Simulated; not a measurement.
# TiTe2 (P-3m1): a series of runs

Aim: see how the results for TiTe2 move with the level of theory and the settings. Levels: RPBE+D3(BJ), RPBE+D4, revPBE+D3(BJ), revPBE+D4. Tasks: relaxation of cell and atoms.

All numbers are computed with an electronic-structure code; they aren't measurements. Logs are shortened: lines on timing, memory, paths and dates and some standing lists are left out, and cuts for length are marked.

## Step 1: The structure

The structure is trigonal, space group P-3m1 (No. 164). Conventional cell: a = 3.777 Å, b = 3.777 Å, c = 6.498 Å, α = 90.00°, β = 90.00°, γ = 120.00°. Around Te (site symmetry 3m) lie 3 Ti at 2.77 Å. Ti (site symmetry -3m) is surrounded by 6 Te at 2.77 Å.

## Step 2: Relaxation of cell and atoms, RPBE+D3(BJ)

File input.yaml:

```yaml
crystal:
  lattice:
    - [3.777, 0.0, 0.0]
    - [-1.8885, 3.2709779501, 0.0]
    - [0.0, 0.0, 6.498]
  atoms:
    - { symbol: Te, position: [0.3333333333, 0.6666666667, 0.7372] }
    - { symbol: Te, position: [0.6666666667, 0.3333333333, 0.2628] }
    - { symbol: Ti, position: [0.0, 0.0, 0.0] }
hamiltonian:
  xc: rpbe
  pseudopotentials: { kind: paw }
  dispersion: d3bj
kpoints:
  mp_grid: { grid: [8, 8, 4] }
scf:
  occupations: { method: fermi_dirac, width: 0.05 }
output:
  forces: true
  stress: true
relax:
  f_tol: 0.01
  max_steps: 40
  cell: { stress_tol: 0.05 }
```

Potentials or basis: built-in PAW.

Run with:

```sh
$ dft run input.yaml --threads 2 --pin off --max-ram 5632MiB --backend cpu --events-out ev --progress --plain --runs-dir out
```

What it wrote:

```text
Warning: RAYON_NUM_THREADS=2 ignored (pool sized by the plan → 2); use --threads N
Engine: dft, x86_64-unknown-linux-gnu
Pseudopotentials: kind: paw
Pseudopotential: Te, paw, valence charge 16, recommended cutoff 420 eV (normal), Te.paw
Pseudopotential: Ti, paw, valence charge 12, recommended cutoff 420 eV (normal), Ti.paw
Functional definition: RPBE
  parameter kappa = 0.804
  parameter beta = 0.06672455060314922
  exchange = rpbe_x(kappa = kappa, mu = beta*pi^2/3)
  correlation = pbe_c(beta = beta)
Crystal: 3 atoms, lattice volume = 80.279 Å³
Basis set: ecut = 420 eV, 1581 PW (Γ), exchange–correlation on 54×54×90 points (8 copies of the dense FFT grid, shifted against one another)
Bands: 27, of which v1, the nominal top of the filled ones, is band 22 counted from 1 (21 counted from 0)
Symmetry: 12 space group operations
Space group: P-3m1 (ITA 164), of the structure as read, at distance tolerance 4.3e-5 Å
k-points: 35 of 256
Non-local potential: Te, projectors of the file, l = 0: 2, l = 1: 2, l = 2: 2, l = 3: 2
Non-local potential: Ti, projectors of the file, l = 0: 3, l = 1: 2, l = 2: 3, l = 3: 1
PAW form: soft (Blöchl's): semilocal exchange-correlation on the pseudo side does not see the compensation charge
PAW frozen core: Te, regenerated for the run's functional, and the local potential with it (the file was generated under x = pbe(κ = 0.804, μ = 0.2195149727645171), c = pbe(β = 0.06672455060314922))
PAW frozen core: Ti, regenerated for the run's functional, and the local potential with it (the file was generated under x = pbe(κ = 0.804, μ = 0.2195149727645171), c = pbe(β = 0.06672455060314922))
PAW one-centre angular grid: Te, 590 points (default); XC on 64 Gauss nodes
PAW one-centre angular grid: Ti, 590 points (default); XC on 64 Gauss nodes
Initial density: superposition of atomic densities (neutral atoms: chi_scale 0, normalization atom), corrected by the library's trained network
Initial wavefunctions: pseudopotential atomic-orbital guess
Functional: x = rpbe, c = pbe(β = 0.06672455060314922)
SCF iter   1: F=—  HF=-16490.678788 eV  |F-HF|=—  |Δ(HF+E_count)|=         —  Δρ=4.02e-3  dr2=2.53e-2  ethr=1.77e-3  ⟨swp⟩=6.1  Hψ=4245  notcnv=0
preconditioner: auto → LDOS  [metal: Δε(μ)=0.067 eV  Ē_g=6.320 eV  σ=0.050 eV  W_gap=0.32  n_scr=22 (ndim 8)  ℏωp=16.6 eV  f_vac=0.014  D(μ)=1.32/eV (n_scr^D=2)  β→1.0]
SCF iter   2: F=—  HF=-16490.680657 eV  |F-HF|=—  |Δ(HF+E_count)|=   1.87e-3  Δρ=4.43e-3  dr2=3.37e-2  ethr=5.74e-5  ⟨swp⟩=2.1  Hψ=2133  notcnv=0
SCF iter   3: F=—  HF=-16490.676874 eV  |F-HF|=—  |Δ(HF+E_count)|=   3.78e-3  Δρ=7.66e-4  dr2=1.10e-3  ethr=5.74e-5  ⟨swp⟩=2.5  Hψ=1293  notcnv=0
SCF iter   4: F=—  HF=-16490.676802 eV  |F-HF|=—  |Δ(HF+E_count)|=   7.11e-5  Δρ=1.94e-4  dr2=4.62e-5  ethr=2.51e-6  ⟨swp⟩=2.0  Hψ=1106  notcnv=0
SCF iter   5: F=—  HF=-16490.676762 eV  |F-HF|=—  |Δ(HF+E_count)|=   4.01e-5  Δρ=5.58e-5  dr2=5.39e-6  ethr=1.05e-7  ⟨swp⟩=2.0  Hψ=1677  notcnv=0
SCF iter   6: F=—  HF=-16490.676762 eV  |F-HF|=—  |Δ(HF+E_count)|=   4.79e-7  Δρ=1.71e-5  dr2=1.51e-7  ethr=1.22e-8  ⟨swp⟩=2.0  Hψ=1671  notcnv=0
SCF iter   7: F=-16490.676762 eV  HF=-16490.676762 eV  |F-HF|=8.62e-10  |Δ(HF+E_count)|=   9.85e-8  Δρ=3.61e-6  dr2=9.52e-9  ethr=2.27e-10  ⟨swp⟩=5.0  Hψ=3050  notcnv=0
SCF 1 converged in 7 iterations: F = -16490.676762 eV  dr2 = 9.52e-9
relax step   1: F+E_penalty+E_count = -16490.67676187 eV  Δ(F+E_penalty+E_count) = +0.000e0 eV  max|allowed force component| = 5.028e-1 eV/Å  Δτ_max = 0.0000 Å  P = -16.021 GPa  Ω = 80.279 Å³  (7 SCF iters, dr2 threshold 1.00e-7 eV, accepted)
Crystal: 3 atoms, lattice volume = 70.056 Å³
Basis set: ecut = 420 eV, 1329 PW (Γ), exchange–correlation on 54×54×90 points (8 copies of the dense FFT grid, shifted against one another)
Initial density: handed on by an earlier stage of this run
Initial wavefunctions: those handed on with the density
SCF iter   1: F=—  HF=-16491.773840 eV  |F-HF|=—  |Δ(HF+E_count)|=         —  Δρ=3.19e-2  dr2=2.18e0  ethr=3.10e-3  ⟨swp⟩=5.1  Hψ=3673  notcnv=0
preconditioner: auto → Kerker (q_TF=auto, 2.525 Å⁻¹)  [metal: Δε(μ)=0.052 eV  Ē_g=6.678 eV  σ=0.050 eV  W_gap=0.24  n_scr=22 (ndim 8)  ℏωp=17.7 eV  f_vac=0.004  D(μ)=1.16/eV (n_scr^D=2)]
SCF iter   2: F=—  HF=-16491.644404 eV  |F-HF|=—  |Δ(HF+E_count)|=   1.29e-1  Δρ=1.82e-2  dr2=8.33e-1  ethr=3.10e-3  ⟨swp⟩=2.0  Hψ=1380  notcnv=0
SCF iter   3: F=—  HF=-16491.559106 eV  |F-HF|=—  |Δ(HF+E_count)|=   8.53e-2  Δρ=2.06e-3  dr2=1.76e-2  ethr=1.89e-3  ⟨swp⟩=2.0  Hψ=1113  notcnv=0
SCF iter   4: F=—  HF=-16491.559542 eV  |F-HF|=—  |Δ(HF+E_count)|=   4.36e-4  Δρ=1.11e-3  dr2=1.24e-3  ethr=4.01e-5  ⟨swp⟩=2.1  Hψ=1371  notcnv=0
SCF iter   5: F=—  HF=-16491.559849 eV  |F-HF|=—  |Δ(HF+E_count)|=   3.07e-4  Δρ=3.30e-4  dr2=3.29e-4  ethr=2.82e-6  ⟨swp⟩=2.0  Hψ=1145  notcnv=0
SCF iter   6: F=—  HF=-16491.559909 eV  |F-HF|=—  |Δ(HF+E_count)|=   6.06e-5  Δρ=1.10e-4  dr2=1.23e-5  ethr=7.47e-7  ⟨swp⟩=2.0  Hψ=1221  notcnv=0
SCF iter   7: F=—  HF=-16491.559887 eV  |F-HF|=—  |Δ(HF+E_count)|=   2.27e-5  Δρ=4.04e-5  dr2=2.18e-6  ethr=2.78e-8  ⟨swp⟩=3.0  Hψ=1765  notcnv=0
[... 57 lines left out ...]
preconditioner: auto → Resta (q_TF=auto, 2.633 Å⁻¹)  ε∞=7.1  [insulator: Δε(μ)=0.202 eV  Ē_g=8.141 eV  σ=0.050 eV  W_gap=0.66  n_scr=22 (ndim 8)  ℏωp=20.1 eV  f_vac=0.000  D(μ)=0.86/eV (n_scr^D=2)  ε∞_Penn≈7.1]
SCF iter   2: F=—  HF=-16492.676520 eV  |F-HF|=—  |Δ(HF+E_count)|=   5.53e-5  Δρ=2.80e-4  dr2=1.64e-4  ethr=1.54e-6  ⟨swp⟩=1.0  Hψ=946  notcnv=0
SCF iter   3: F=—  HF=-16492.676488 eV  |F-HF|=—  |Δ(HF+E_count)|=   3.24e-5  Δρ=2.54e-5  dr2=2.99e-7  ethr=3.72e-7  ⟨swp⟩=1.8  Hψ=1030  notcnv=0
iter 4 did not close the SCF: its close was put off for the readings that it lacked (scf_convergence_deferred on its scf_iter line)
SCF iter   4: F=-16492.676488 eV  HF=-16492.676488 eV  |F-HF|=6.11e-9  |Δ(HF+E_count)|=   2.99e-7  Δρ=9.96e-6  dr2=4.92e-8  ethr=6.79e-10  ⟨swp⟩=2.5  Hψ=1512  notcnv=0
iter 5 did not close the SCF: its close was put off for the readings that it lacked (scf_convergence_deferred on its scf_iter line)
SCF iter   5: F=-16492.676488 eV  HF=-16492.676488 eV  |F-HF|=3.82e-9  |Δ(HF+E_count)|=   2.20e-8  Δρ=2.00e-6  dr2=6.17e-9  ethr=1.12e-10  ⟨swp⟩=2.4  Hψ=1629  notcnv=0
SCF iter   6: F=-16492.676488 eV  HF=-16492.676488 eV  |F-HF|=7.28e-12  |Δ(HF+E_count)|=  7.28e-11  Δρ=6.71e-7  dr2=4.98e-10  ethr=1.40e-11  ⟨swp⟩=1.0  Hψ=2810  notcnv=0
SCF 7 converged in 6 iterations: F = -16492.676488 eV  dr2 = 4.98e-10
relax step   7: F+E_penalty+E_count = -16492.67648825 eV  Δ(F+E_penalty+E_count) = -2.050e-4 eV  max|allowed force component| = 2.128e-3 eV/Å  Δτ_max = 0.0024 Å  P = +0.001 GPa  Ω = 54.513 Å³  energy of the carried Pulay correction = +4.602e-3 eV  (6 SCF iters, dr2 threshold 1.84e-7 eV, accepted)
Basis set: ecut = 420 eV, 1101 PW (Γ), exchange–correlation on 48×48×90 points (8 copies of the dense FFT grid, shifted against one another)
Initial wavefunctions: pseudopotential atomic-orbital guess (no wavefunctions were taken with the density)
iter 1 solved again at ethr=1.50e-7 eV; its pass at ethr=3.10e-3 eV (dr2=6.60e-5 eV) is discarded
SCF iter   1: F=—  HF=-16492.671531 eV  |F-HF|=—  |Δ(HF+E_count)|=         —  Δρ=3.72e-4  dr2=9.05e-6  ethr=1.50e-7  ⟨swp⟩=2.7  Hψ=6223  notcnv=0
preconditioner: auto → Resta (q_TF=auto, 2.633 Å⁻¹)  ε∞=7.1  [insulator: Δε(μ)=0.201 eV  Ē_g=8.146 eV  σ=0.050 eV  W_gap=0.65  n_scr=22 (ndim 8)  ℏωp=20.1 eV  f_vac=0.000  D(μ)=0.85/eV (n_scr^D=2)  ε∞_Penn≈7.1]
SCF iter   2: F=—  HF=-16492.671539 eV  |F-HF|=—  |Δ(HF+E_count)|=   7.67e-6  Δρ=1.98e-4  dr2=2.85e-6  ethr=2.06e-8  ⟨swp⟩=2.0  Hψ=1698  notcnv=0
SCF iter   3: F=—  HF=-16492.671548 eV  |F-HF|=—  |Δ(HF+E_count)|=   8.85e-6  Δρ=3.08e-5  dr2=1.11e-7  ethr=6.48e-9  ⟨swp⟩=2.0  Hψ=1711  notcnv=0
SCF iter   4: F=—  HF=-16492.671548 eV  |F-HF|=—  |Δ(HF+E_count)|=   1.85e-7  Δρ=3.31e-6  dr2=7.60e-9  ethr=2.53e-10  ⟨swp⟩=2.0  Hψ=1330  notcnv=0
SCF iter   5: F=—  HF=-16492.671548 eV  |F-HF|=—  |Δ(HF+E_count)|=   1.04e-9  Δρ=1.17e-6  dr2=9.28e-10  ethr=1.73e-11  ⟨swp⟩=1.2  Hψ=955  notcnv=0
SCF iter   6: F=-16492.671548 eV  HF=-16492.671548 eV  |F-HF|=7.28e-12  |Δ(HF+E_count)|=  1.46e-11  Δρ=1.31e-7  dr2=6.23e-12  ethr=1.00e-12  ⟨swp⟩=4.7  Hψ=4285  notcnv=0
SCF 8 converged in 6 iterations: F = -16492.671548 eV  dr2 = 6.23e-12
relax step   8: F+E_penalty+E_count = -16492.67154807 eV  Δ(F+E_penalty+E_count) = +4.940e-3 eV  max|allowed force component| = 1.566e-3 eV/Å  Δτ_max = 0.0000 Å  P = +0.003 GPa  Ω = 54.513 Å³  stress off target by 3.46e-3 GPa  SCF on the basis re-selected at this cell (its energy is not comparable with the rows above)  (6 SCF iters)
basis re-selected at this cell: Δ(F+E_penalty+E_count) = +4.940e-3 eV, ΔP = +0.002 GPa vs the last step (what re-selecting the basis moved, of the pressure what is left beyond the Pulay correction that the steps carried, after the strain that the cell walked since its last selection, with what the two solves' SCF thresholds leave and, on support functions, any second-order correction that the steps lacked; it is no measure of the basis error at this ecutwfc). The dense FFT grid was sized anew with the basis: this SCF ran on 24×24×45 points, the steps before it on 27×27×45, so part of this shift can come from that change (see relax.cell in the input reference). This SCF's stress stands 3.46e-3 GPa from its target on what of the cell is left free (relax.cell.stress_tol is 5.00e-2 GPa) and its largest allowed force component is 1.57e-3 eV/Å (relax.f_tol is 1.00e-2 eV/Å): within both
SCF converged after 6 iterations
Free energy (F): -16492.671548 eV
Harris-Foulkes:  -16492.671548 eV  (|F-HF|=7.28e-12)
Internal energy: -16492.663608 eV  (E = F + TS)
E sigma→0 (E₀):  -16492.667578 eV
Entropy (-TS):   -0.007940 eV (-2.647 meV/atom)
Fermi energy:    17.868113 eV
--- Per-component energies (eV) ---
  E_band       = -371.098243
  E_kinetic    = 653.950944
  E_local      = -2205.163581  (includes V_loc(G=0)·N_el)
  E_nonlocal   = -613.073565
  E_hartree    = 1533.561033
  E_xc         = -355.155769
  E_vxc        = -342.027276  (∫ρ·V_xc dr)
  E_paw        = -10396.351756  (= ΣΔE_a)
  E_vpaw       = -931.906579  (= ΣTr[D̂ρ^β])
  E_aug_tail   = -0.000229  (compensation charges beyond the density's cutoff)
  E_ewald      = -5098.745442
  E_disp       = -11.555004  (pairwise vdW)
  E_core_change = -0.130239  (= ΣΔE_core)
  E_smearing   = -0.007940  (= −TS)
  E_closure    = 0.000000  (closes the sum)
  Σ components = -16492.671548   (vs F -16492.671548, Δ=0.00e0)
--- Forces (eV/Å), atoms counted from 1 ---
  atom   1  Te    -0.00000000     0.00000000     0.00156649
  atom   2  Te    -0.00000000    -0.00000000    -0.00156649
  atom   3  Ti     0.00000000     0.00000000     0.00000000
  max |Σ_I F_I| component: 1.16e-17 eV/Å
--- Stress (GPa, compression-positive) ---
        0.003455      -0.000000       0.000000
        0.000000       0.003455      -0.000000
        0.000000      -0.000000       0.003024
  P = ⅓ Tr σ = 0.0033 GPa (0.033 kbar)
--- Relaxed structure (7 steps of the walk, 7 accepted, 1 SCFs on fresh bases) ---
  F+E_penalty+E_count = -16492.67154807 eV   max|allowed force component| = 1.566e-3 eV/Å   (the final SCF, on the basis selected at the relaxed cell)
  cell:  # Å, volume = 54.5134 Å³
    - [3.239393145292347, -1.0257959539591351e-33, -1.0613756859226348e-16]
    - [-1.6196965726461734, 2.8053967566683475, 5.306878429613175e-17]
    - [-1.8260045557635084e-16, -1.668091750387499e-33, 5.99853767047239]
  atoms:
    - { symbol: Te, position: [0.33333333333333326, 0.6666666666666665, 0.6991257149459307] }
    - { symbol: Te, position: [0.6666666666666666, 0.33333333333333326, 0.30087428505406966] }
    - { symbol: Ti, position: [-6.423027825766485e-34, -4.7512349295000046e-34, 1.1869459682199748e-66] }
```

Wall time 5.1 s (2 threads of AMD EPYC 9R45 (Zen 5), shared host); peak memory 0.46 GiB.

What came out:

| Item | Value |
| --- | --- |
| Free energy | -16492.6715 eV |
| Relaxed volume | 18.17 Å³/atom |
| Relaxed cell | a = 3.239 Å, b = 3.239 Å, c = 5.999 Å, α = 90.00°, β = 90.00°, γ = 120.00° |
| Space group after relaxing (to 0.05 Å) | P-3m1 (No. 164) |
| Energy gained by relaxing | 664.9 meV/atom |
| Ionic steps | 8 |
| Pressure after relaxing | 0.0 GPa |

The path:
```csv
step,energy change (eV),largest force (eV/Å),volume (Å³)
1,0.0000,0.5028,80.28
2,-0.8831,0.9379,70.06
3,-1.7107,0.7308,60.86
4,-1.8870,1.3607,52.50
5,-1.9924,0.1757,54.30
6,-1.9995,0.0378,54.63
7,-1.9997,0.0021,54.51
8,-1.9948,0.0016,54.51
```

Final structure:
```yaml
crystal:
  lattice:
    - [3.23939, 0.00000, 0.00000]
    - [-1.61970, 2.80540, 0.00000]
    - [0.00000, 0.00000, 5.99854]
  atoms:
    - { symbol: Te, position: [0.33333, 0.66667, 0.69913] }
    - { symbol: Te, position: [0.66667, 0.33333, 0.30087] }
    - { symbol: Ti, position: [0.00000, 0.00000, 0.00000] }
```

Caveat: the volume moved by over 15 %; the plane-wave basis is chosen anew once the cell has moved, so the energies of steps on either side of that aren't comparable; the volume moved by -32 % from the deposited cell, more than functionals usually miss; the PAW data sets come from PBE, with cores solved anew for the run's functional, which leaves a small shift of forces and pressure. The run has no spin-orbit coupling, so splittings on Te are missing.

## Step 3: Relaxation of cell and atoms, RPBE+D4

input.yaml, as its differences from that of step 2:

```diff
@@ -12,3 +12,3 @@
   pseudopotentials: { kind: paw }
-  dispersion: d3bj
+  dispersion: d4
 kpoints:
```

Potentials or basis: built-in PAW.

Run with:

```sh
$ dft run input.yaml --threads 2 --pin off --max-ram 5632MiB --backend cpu --events-out ev --progress --plain --runs-dir out
```

It took 4.3 s on 2 threads of AMD EPYC 9R45 (Zen 5), shared host; peak memory 0.48 GiB.

It converged, with:

- Free energy: -16486.1121 eV
- Relaxed volume: 25.15 Å³/atom
- Relaxed cell: a = 3.706 Å, b = 3.706 Å, c = 6.342 Å, α = 90.00°, β = 90.00°, γ = 120.00°
- Space group after relaxing (to 0.05 Å): P-3m1 (No. 164)
- Energy gained by relaxing: 12.1 meV/atom
- Ionic steps: 5
- Pressure after relaxing: 0.0 GPa

Step by step:
```csv
step,energy change (eV),largest force (eV/Å),volume (Å³)
1,0.0000,0.0603,80.28
2,-0.0269,0.3010,75.78
3,-0.0368,0.0559,75.61
4,-0.0372,0.0009,75.45
5,-0.0364,0.0008,75.45
```

Final structure:
```yaml
crystal:
  lattice:
    - [3.70636, 0.00000, 0.00000]
    - [-1.85318, 3.20980, 0.00000]
    - [0.00000, 0.00000, 6.34239]
  atoms:
    - { symbol: Te, position: [0.33333, 0.66667, 0.72786] }
    - { symbol: Te, position: [0.66667, 0.33333, 0.27214] }
    - { symbol: Ti, position: [0.00000, 0.00000, 0.00000] }
```

Caveat: the plane-wave basis is chosen anew once the cell has moved, so the energies of steps on either side of that aren't comparable; the PAW data sets come from PBE, with cores solved anew for the run's functional, which leaves a small shift of forces and pressure.

## Step 4: Relaxation of cell and atoms, revPBE+D3(BJ)

input.yaml, as its differences from that of step 3:

```diff
@@ -10,5 +10,5 @@
 hamiltonian:
-  xc: rpbe
+  xc: revpbe
   pseudopotentials: { kind: paw }
-  dispersion: d4
+  dispersion: d3bj
 kpoints:
@@ -20,2 +20,6 @@
   stress: true
+  write_density: true
+  write_potential: true
+  elf: true
+  volumetric_format: npy
 relax:
```

Run with:

```sh
$ dft run input.yaml --threads 2 --pin off --max-ram 5632MiB --backend cpu --events-out ev --progress --plain --runs-dir out
```

Wall time 6 s (2 threads of AMD EPYC 9R45 (Zen 5), shared host); peak memory 0.5 GiB.

The run converged. Its results:

```yaml
Free_energy: -16480.2566 eV
Relaxed_volume: 24.22 Å³/atom
Relaxed_cell: a = 3.665 Å, b = 3.665 Å, c = 6.245 Å, α = 90.00°, β = 90.00°, γ = 120.00°
Space_group_after_relaxing_to_0.05_Å: P-3m1 (No. 164)
Energy_gained_by_relaxing: 31.6 meV/atom
Ionic_steps: 7
Pressure_after_relaxing: 0.0 GPa
Band_gap_on_the_k_mesh: none (metal or under the smearing width)
```

Forces in eV/Å, atoms in the order of the input:
```
Te   0.000  0.000 -0.003
Te   0.000  0.000  0.003
Ti   0.000  0.000  0.000
```

The path:
```csv
step,energy change (eV),largest force (eV/Å),volume (Å³)
1,0.0000,0.0828,80.28
2,-0.0398,0.6519,69.52
3,-0.0731,0.5066,72.76
4,-0.0958,0.0425,72.66
5,-0.0959,0.0266,72.63
6,-0.0960,0.0026,72.66
7,-0.0947,0.0026,72.66
```

Final structure:
```yaml
crystal:
  lattice:
    - [3.66535, 0.00000, 0.00000]
    - [-1.83267, 3.17428, 0.00000]
    - [0.00000, 0.00000, 6.24504]
  atoms:
    - { symbol: Te, position: [0.33333, 0.66667, 0.72267] }
    - { symbol: Te, position: [0.66667, 0.33333, 0.27733] }
    - { symbol: Ti, position: [0.00000, 0.00000, 0.00000] }
```

Levels at points of the mesh, in eV from the Fermi level:
```
             k point  band 18  band 19  band 20  band 21  band 22  band 23  band 24  band 25  band 26  band 27
  (0.00, 0.00, 0.00)    -1.61    -1.61     0.24     0.49     0.49     0.97     1.37     1.37     3.07     3.07
 (0.00, 0.00, -0.50)    -3.19    -1.48    -1.48     0.47     0.47     0.82     0.82     1.20     3.79     3.79
 (0.00, -0.50, 0.00)    -4.03    -3.07    -2.58    -1.70    -1.28    -0.05     1.37     1.74     2.47     3.67
(0.00, -0.50, -0.50)    -5.18    -2.65    -2.18    -0.82    -0.42    -0.37     1.37     1.74     2.54     3.86
```

Caveat: the plane-wave basis is chosen anew once the cell has moved, so the energies of steps on either side of that aren't comparable; the PAW data sets come from PBE, with cores solved anew for the run's functional, which leaves a small shift of forces and pressure. The run has no spin-orbit coupling, so splittings on Te are missing.

(Part 1 of 2 ends here.)
